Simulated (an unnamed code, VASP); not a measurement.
## InAs: VASP beside the unnamed code

File INCAR:

```
SYSTEM = InAs
PREC = Accurate ; ENCUT = 520
EDIFF = 1E-6 ; ISMEAR = 0
SIGMA = 0.028999999999999998 ; LREAL = .FALSE.
LASPH = .TRUE. ; NELM = 60
ALGO = Normal ; ISIF = 2
LWAVE = .FALSE. ; LCHARG = .FALSE.
GGA = PE ; NBANDS = 26
```

Contents of KPOINTS:

```
Automatic mesh
0
G
  7 7 4
  0 0 0
```

File POSCAR:

```
InAs
1.0
    4.3113997005      0.0000000000      0.0000000000
   -2.1556998503      3.7337816665      0.0000000000
    0.0000000000      0.0000000000      7.0887855800
In As
2 2
Direct
    0.3333333333      0.6666666667      0.0005881400
    0.6666666667      0.3333333333      0.5005881400
    0.3333333333      0.6666666667      0.3749118600
    0.6666666667      0.3333333333      0.8749118600
```

input.yaml

```yaml
crystal:
  lattice:
    - [4.3113997005, 0.0, 0.0]
    - [-2.1556998503, 3.7337816665, 0.0]
    - [0.0, 0.0, 7.08878558]
  atoms:
    - { symbol: In, position: [0.3333333333, 0.6666666667, 0.00058814] }
    - { symbol: In, position: [0.6666666667, 0.3333333333, 0.50058814] }
    - { symbol: As, position: [0.3333333333, 0.6666666667, 0.37491186] }
    - { symbol: As, position: [0.6666666667, 0.3333333333, 0.87491186] }
hamiltonian:
  xc: pbe
  pseudopotentials: { kind: paw }
kpoints:
  mp_grid: { grid: [7, 7, 4] }
scf:
  occupations: { method: gaussian, width: 0.029 }
output:
  forces: true
  stress: true
  eigenvalues: true
```

Measurements of this composition are mostly on another form, of space group No. 216.

Alike in both runs: task single point; functional PBE; k mesh 7 × 7 × 4; occupations gaussian, width 0.029 eV; no spin polarisation.

|  | VASP | unnamed code |
| --- | --- | --- |
| version | VASP 6.6.1 | unnamed code |
| potentials or method | VASP PAW PBE potentials, release 64 (In_d, As) | unnamed-code PAW |
| plane-wave cutoff (eV) | 520 | 420 |
| valence electrons in the cell | 36 | 56 |

```csv
,VASP,unnamed code,unnamed code less VASP
gap on the k mesh at the Fermi level (eV),none,none,-
pressure (GPa),2.0,2.0,-0.06
rms of the force components (eV/Å),0.006,0.006,0.0000
```

Atom by atom the forces differ by 0.000 eV/Å (rms over components). A gap of «none» marks a metal or a gap that the smearing closes. The two sets of potentials don't hold the same shells in valence.

Caveats: this crystal is a semiconductor, whose small gap the functional closes, so the metal is an error of the method.

Cost of the runs:

- unnamed code: 8 s of wall time on 2 threads of an Intel Xeon at 2.5 GHz (Skylake/Cascade Lake), started by `dft run input.yaml --threads 2 --pin off --max-ram 5632MiB --backend cpu --events-out ev --progress --plain --runs-dir out`.

Each run was timed once on a shared host, so it is rough. A time includes anything else that the run computed. The unnamed code was a development build. These times show the scale of the cost.
